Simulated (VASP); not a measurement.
# LiHF2 (R-3m) in VASP: further runs

The runs below take LiHF2 through single point, with LDA.

Everything below comes from runs of VASP 6.6.1. Logs are shortened: lines on timing, memory, paths and dates and some standing lists are left out, and cuts for length are marked.

## 1. The structure

It takes space group R-3m (No. 166, trigonal). Conventional cell: a = 2.934 Å, b = 2.934 Å, c = 13.100 Å, α = 90.00°, β = 90.00°, γ = 120.00°. F (site symmetry 3m) is surrounded by 1 H at 1.14 Å. Li (site symmetry -3m) has 6 F at 1.99 Å as nearest neighbours. H (site symmetry -3m) is surrounded by 2 F at 1.14 Å.

The cell comes from a database or a generator and needn't be the stable form of this composition.

## 2. Single point, LDA

Input file INCAR:

```
PREC = Accurate
ENCUT = 520
EDIFF = 1E-4
ISMEAR = 0
SIGMA = 0.05
LREAL = F
LASPH = T
NELM = 100
ALGO = Normal
ISIF = 2
LWAVE = F
LCHARG = F
GGA = CA
ADDGRID = F
```

Input file KPOINTS:

```
Automatic mesh
0
Gamma
  5 5 5
```

Input file POSCAR:

```
LiHF2
1.0
    1.4669835874      0.8469633691      4.3666887241
   -1.4669835874      0.8469633691      4.3666887241
    0.0000000000     -1.6939267382      4.3666887241
F Li H
2 1 1
Direct
    0.6309130000      0.5507340000      0.5933800000
    0.3690190000      0.4288260000      0.4229410000
    0.0096570000      0.0239630000     -0.0406720000
    0.4903450000      0.5022740000      0.5150190000
```

Potentials or basis: VASP PAW LDA potentials, release 64 (F, Li_sv, H).

Command:

```bash
cat potpaw_LDA.64/F/POTCAR potpaw_LDA.64/Li_sv/POTCAR potpaw_LDA.64/H/POTCAR > POTCAR
mpirun -np 1 vasp_std > vasp.out
```

OUTCAR:

```text
PREC = Accurate
   ENCUT = 520
   EDIFF = 1E-4
   ISMEAR = 0
   LREAL = F
   LASPH = T
   NELM = 100
   ISIF = 2
   GGA = CA

 Found     63 irreducible k-points:

 Following reciprocal coordinates:
            Coordinates               Weight
  0.000000  0.000000  0.000000      1.000000
  0.200000 -0.000000 -0.000000      2.000000
 -0.000000  0.200000 -0.000000      2.000000
 -0.000000 -0.000000  0.200000      2.000000
  0.400000 -0.000000 -0.000000      2.000000
 -0.000000  0.400000 -0.000000      2.000000
   k-points           NKPTS =     63   k-points in BZ     NKDIM =     63   number of bands    NBANDS=     13
   number of dos      NEDOS =    301   number of ions     NIONS =      4
   total plane-waves  NPLWV =  46656
   dimension x,y,z NGX =    36 NGY =   36 NGZ =   36
   dimension x,y,z NGXF=    72 NGYF=   72 NGZF=   72
   ions per type =               2   1   1
   NGX,Y,Z   is equivalent  to a cutoff of  12.78, 12.78, 12.78 a.u.
   NGXF,Y,Z  is equivalent  to a cutoff of  25.56, 25.56, 25.56 a.u.
 SYSTEM =  unknown system
   PREC   = accura    normal or accurate (medium, high low for compatibility)
   ISTART =      0    job   : 0-new  1-cont  2-samecut
   ICHARG =      2    charge: 1-file 2-atom 10-const
   ISPIN  =      1    spin polarized calculation?
   LNONCOLLINEAR =      F non collinear calculations
   LSORBIT =      F    spin-orbit coupling
   LASPH  =      T    aspherical Exc in radial PAW
   ENCUT  =  520.0 eV  38.22 Ry    6.18 a.u.   8.71  8.71  8.71*2*pi/ulx,y,z
   NELM   =    100;   NELMIN=  2; NELMDL= -5     # of ELM steps
   EDIFF  = 0.1E-03   stopping-criterion for ELM
   LREAL  =      F    real-space projection
   EDIFFG = 0.1E-02   stopping-criterion for IOM
   NSW    =      0    number of steps for IOM
   IBRION =     -1    ionic relax: 0-MD 1-quasi-New 2-CG
   NFREE  =      0    steps in history (QN), initial steepest desc. (CG)
   ISIF   =      2    stress and relaxation
   ISYM   =      2    0-nonsym 1-usesym 2-fastsym
   POTIM  = 0.5000    time-step for ionic-motion
   TEBEG  =    0.0;   TEEND  =   0.0 temperature during run
   PSTRESS=    0.0 pullay stress
   NELECT =      18.0000    total number of electrons
   NUPDOWN=      -1.0000    fix difference up-down
   EMIN   =  10.00;   EMAX   =-10.00  energy-range for DOS
   EFERMI =   0.00;   METHOD = LEGACY
   ISMEAR =     0;   SIGMA  =   0.05  broadening in eV -4-tet -1-fermi 0-gaus
   EFERMI_NEDOS =   21; number of points for ismear=-14 and -15
   IALGO  =     38    algorithm
   IMIX   =      4    mixing-type and parameters
     AMIX     =   0.40;   BMIX     =  1.00
     AMIX_MAG =   1.60;   BMIX_MAG =  1.00
  volume/ion in A,a.u.               =       8.14        54.92
  Fermi-wavevector in a.u.,A,eV,Ry     =   1.343697  2.539218 24.565598  1.805520
  Thomas-Fermi vector in A             =   2.471750
   LORBIT       =      0    0 simple, 1 ext, 2 COOP (PROOUT), +10 PAW based schemes
   GGA     = CA    functional components
   LHFCALC =     F    Hartree Fock is set to
   AEXX    =    0.0000 exact exchange contribution
   IVDW    =     0    specifies the selected vdW correction
   LEPSILON=     F    determine dielectric tensor
   LRPA    =     F    only Hartree local field effects (RPA)
 non-spin polarized calculation
 Gauss-broadening in eV      SIGMA  =   0.05
  energy-cutoff  :      520.00
  volume of cell :       32.55
 maximum number of plane-waves:       892
   NGX = 17   NGY = 17   NGZ = 17

 number of electron      18.0000000 magnetization

 Free energy of the ion-electron system (eV)
  ---------------------------------------------------
  ext. energy  EPLUGINS =         0.00000000
  ---------------------------------------------------
  free energy    TOTEN  =       -19.61158053 eV

  energy without entropy =      -19.61158053  energy(sigma->0) =      -19.61158053

 E-fermi :  -2.3953     XC(G=0):  -9.9943

 val. band max:       -2.7071929342   @ k =   0.4000   0.4000   0.4000
 cond. band min:       4.6600648883   @ k =   0.0000   0.0000   0.0000
 fundamental gap:      7.3672578225
 Fermi energy:        -2.3953496917

 k-point     1 :       0.0000    0.0000    0.0000
  band No.  band energies     occupation
      1     -42.0350      2.00000
      2     -23.4594      2.00000
      3     -22.0091      2.00000
      4      -8.3788      2.00000
      5      -3.6236      2.00000
      6      -3.4406      2.00000
      7      -3.1929      2.00000
      8      -2.9883      2.00000
      9      -2.8239      2.00000
     10       4.6601      0.00000
     11       9.8185      0.00000
     12      13.0326      0.00000
     13      15.6905      0.00000

 k-point     2 :       0.2000   -0.0000   -0.0000
  band No.  band energies     occupation
      1     -42.0215      2.00000
      2     -23.3305      2.00000
      3     -21.9741      2.00000
      4      -8.1153      2.00000
      5      -4.3422      2.00000
      6      -3.7296      2.00000
      7      -3.6111      2.00000
      8      -3.1627      2.00000
      9      -3.0686      2.00000
     10       5.7046      0.00000
     11      10.9624      0.00000
     12      13.1805      0.00000
     13      13.9916      0.00000

 k-point     3 :      -0.0000    0.2000   -0.0000
  band No.  band energies     occupation
      1     -42.0201      2.00000
      2     -23.3587      2.00000
      3     -21.9473      2.00000
      4      -8.2392      2.00000
      5      -4.3857      2.00000
      6      -3.6469      2.00000
      7      -3.5336      2.00000
      8      -3.1528      2.00000
      9      -2.9782      2.00000
     10       5.6399      0.00000
     11      11.0845      0.00000
     12      13.2434      0.00000
     13      14.0642      0.00000

 k-point     4 :      -0.0000   -0.0000    0.2000
  band No.  band energies     occupation
      1     -42.0207      2.00000
      2     -23.3470      2.00000
      3     -21.9574      2.00000
      4      -8.2024      2.00000
      5      -4.3423      2.00000
      6      -3.7564      2.00000
      7      -3.5575      2.00000
      8      -3.1692      2.00000
      9      -2.9332      2.00000
     10       5.6608      0.00000
     11      11.0504      0.00000
     12      13.1697      0.00000
     13      13.9732      0.00000

 k-point     5 :       0.4000   -0.0000   -0.0000
  band No.  band energies     occupation
      1     -41.9996      2.00000
      2     -23.1000      2.00000
      3     -21.9295      2.00000
      4      -7.6595      2.00000
      5      -5.3810      2.00000
      6      -4.4206      2.00000
      7      -3.9543      2.00000
      8      -3.5416      2.00000
      9      -3.2650      2.00000
     10       7.6174      0.00000
     11      10.7593      0.00000
     12      12.9574      0.00000
     13      13.3784      0.00000

 k-point     6 :      -0.0000    0.4000   -0.0000
  band No.  band energies     occupation
      1     -41.9959      2.00000
      2     -23.1853      2.00000
      3     -21.8473      2.00000
      4      -8.0541      2.00000
      5      -5.4008      2.00000
      6      -4.2098      2.00000
      7      -3.8674      2.00000
      8      -3.3104      2.00000
      9      -3.1488      2.00000
     10       7.4229      0.00000
     11      10.8081      0.00000
     12      13.2644      0.00000
     13      13.8220      0.00000

 [... further k-points ...]
[... 5 lines left out ...]
  --------------------------------------------------------------------------------------
  -------------------------------------------------------------------------------------
  Total       -0.1030051     -0.1064807     -3.1426607     -0.0989011      0.0579541      0.2698466
  in kB       -5.0696272     -5.2406868   -154.6730731     -4.8676385      2.8523402     13.2811036
  external PRESSURE =     -54.9944623 kB  Pullay stress =       0.0000000 kB

 VOLUME and BASIS-vectors are now :
 -----------------------------------------------------------------------------
  energy-cutoff  :      520.00
  volume of cell :       32.55
      direct lattice vectors                 reciprocal lattice vectors
     1.466983587  0.846963369  4.366688724     0.340835442  0.196781434  0.076335492
    -1.466983587  0.846963369  4.366688724    -0.340835442  0.196781434  0.076335492
     0.000000000 -1.693926738  4.366688724     0.000000000 -0.393562869  0.076335492

 POSITION                                       TOTAL-FORCE (eV/Angst)
 -----------------------------------------------------------------------------------
      0.11762     -0.00433      7.75099        -0.655257      0.116589     -1.914564
     -0.08774     -0.04069      5.33079         0.187415      0.247514      1.841823
     -0.02099     -1.59656      4.33589         0.276227     -0.412327      0.319107
     -0.01750     -0.03169      6.58339         0.191614      0.048224     -0.246366
 -----------------------------------------------------------------------------------
    total drift:                                0.000837     -0.000289     -0.003655

  FREE ENERGIE OF THE ION-ELECTRON SYSTEM (eV)
  ---------------------------------------------------
  free  energy   TOTEN  =       -19.6115805266 eV

  energy  without entropy=      -19.6115805266  energy(sigma->0) =      -19.61158053
```

Run time: 23 s. Hardware: 1 thread of Intel Xeon Platinum 8559C (Emerald Rapids), shared host; peak memory 0.17 GiB.

These settings aren't checked as converged: the numbers below hold their error.

What came out:

```
Free energy            : -19.6116 eV
Largest force          : 2.027 eV/Å
Band gap on the k mesh : 7.37 eV, indirect (least direct gap 7.48 eV)
```

Caveat: the k mesh is coarse (spacing up to 0.50 Å⁻¹), so the values aren't converged; the cutoff is under 1.25 times the usual one of these potentials, so pressure, stress and relaxed cells hold a basis-set (Pulay) error; an odd mesh through Γ misses points on the zone boundary, where band edges often lie.

## 3. Single point, LDA

INCAR: that of step 2 with these lines changed.

```diff
@@ -1,4 +1,4 @@
 PREC = Accurate
-ENCUT = 520
-EDIFF = 1E-4
+ENCUT = 900
+EDIFF = 1E-6
 ISMEAR = 0
```

Input file KPOINTS:

```
Automatic mesh
0
Gamma
  4 4 4
```

Input file POSCAR:

```
LiHF2
1.0
    1.4669835874      0.8469633691      4.3666887241
   -1.4669835874      0.8469633691      4.3666887241
    0.0000000000     -1.6939267382      4.3666887241
F Li H
2 1 1
Direct
    0.5866981200      0.5866981200      0.5866981200
    0.4133018800      0.4133018800      0.4133018800
    0.0000000000      0.0000000000      0.0000000000
    0.5000000000      0.5000000000      0.5000000000
```

Potentials or basis: VASP PAW LDA potentials, release 64 (F, Li_sv, H).

Command:

```bash
cat potpaw_LDA.64/F/POTCAR potpaw_LDA.64/Li_sv/POTCAR potpaw_LDA.64/H/POTCAR > POTCAR
mpirun -np 1 vasp_std > vasp.out
```

Wall time 21 s (1 thread of Intel Xeon Platinum 8559C (Emerald Rapids), shared host); peak memory 0.24 GiB.

These settings aren't checked as converged: the numbers below hold their error.

What came out:

| Property | Result |
| --- | --- |
| Free energy | -19.8244 eV |
| Pressure | -1.7 GPa |
| Largest force | 0.273 eV/Å |
| Band gap on the k mesh | 8.05 eV, indirect (least direct gap 8.25 eV) |

Caveat: the k mesh is coarse (spacing up to 0.63 Å⁻¹), so the values aren't converged.

## 4. Single point, LDA

INCAR is that of step 3.

KPOINTS is that of step 3.

Input file POSCAR:

```
LiHF2
1.0
    1.4669835874      0.8469633691      4.3666887241
   -1.4669835874      0.8469633691      4.3666887241
    0.0000000000     -1.6939267382      4.3666887241
F Li H
2 1 1
Direct
    0.6309130000      0.5507340000      0.5933800000
    0.3690190000      0.4288260000      0.4229410000
    0.0096570000      0.0239630000     -0.0406720000
    0.4903450000      0.5022740000      0.5150190000
```

Command:

```bash
cat potpaw_LDA.64/F/POTCAR potpaw_LDA.64/Li_sv/POTCAR potpaw_LDA.64/H/POTCAR > POTCAR
mpirun -np 1 vasp_std > vasp.out
```

It took 44 s on 1 thread of Intel Xeon Platinum 8559C (Emerald Rapids), shared host; peak memory 0.24 GiB.

These settings aren't checked as converged: the numbers below hold their error.

What came out:

```
Free energy            : -19.6252 eV
Pressure               : -4.8 GPa
Largest force          : 2.052 eV/Å
Band gap on the k mesh : 7.36 eV, indirect (least direct gap 7.49 eV)
```

Caveat: the k mesh is coarse (spacing up to 0.63 Å⁻¹), so the values aren't converged.

## 5. Single point, LDA

INCAR: that of step 4 with these lines changed.

```diff
@@ -1,3 +1,3 @@
 PREC = Accurate
-ENCUT = 900
+ENCUT = 650
 EDIFF = 1E-6
```

Input file KPOINTS:

```
Automatic mesh
0
Gamma
  5 5 5
```

Input file POSCAR:

```
LiHF2
1.0
    1.4669835874      0.8469633691      4.3666887241
   -1.4669835874      0.8469633691      4.3666887241
    0.0000000000     -1.6939267382      4.3666887241
F Li H
2 1 1
Direct
    0.5866981200      0.5866981200      0.5866981200
    0.4133018800      0.4133018800      0.4133018800
    0.0000000000      0.0000000000      0.0000000000
    0.5000000000      0.5000000000      0.5000000000
```

Command:

```bash
cat potpaw_LDA.64/F/POTCAR potpaw_LDA.64/Li_sv/POTCAR potpaw_LDA.64/H/POTCAR > POTCAR
mpirun -np 1 vasp_std > vasp.out
```

It took 15 s on 1 thread of Intel Xeon Platinum 8559C (Emerald Rapids), shared host; peak memory 0.17 GiB.

The run converged, but some of its settings lie outside the range that counts as converged, so its numbers aren't taken as properties of the crystal.

What came out:

* Free energy: -19.8200 eV
* Pressure: -2.4 GPa
* Largest force: 0.277 eV/Å
* Band gap on the k mesh: 8.07 eV, indirect (least direct gap 8.26 eV)

Caveat: the k mesh is coarse (spacing up to 0.50 Å⁻¹), so the values aren't converged; an odd mesh through Γ misses points on the zone boundary, where band edges often lie.

## 6. For comparison

An earlier run on the cell as given: functional PBE; potentials or basis VASP PAW PBE potentials, release 64 (F, Li_sv, H); cutoff 520 eV; k mesh 11 × 11 × 11; occupations fermi-dirac, width 0.05 eV; no spin polarisation.

- Largest force: 0.118 eV/Å
- Band gap on the k mesh: 8.44 eV, indirect (least direct gap 8.64 eV)
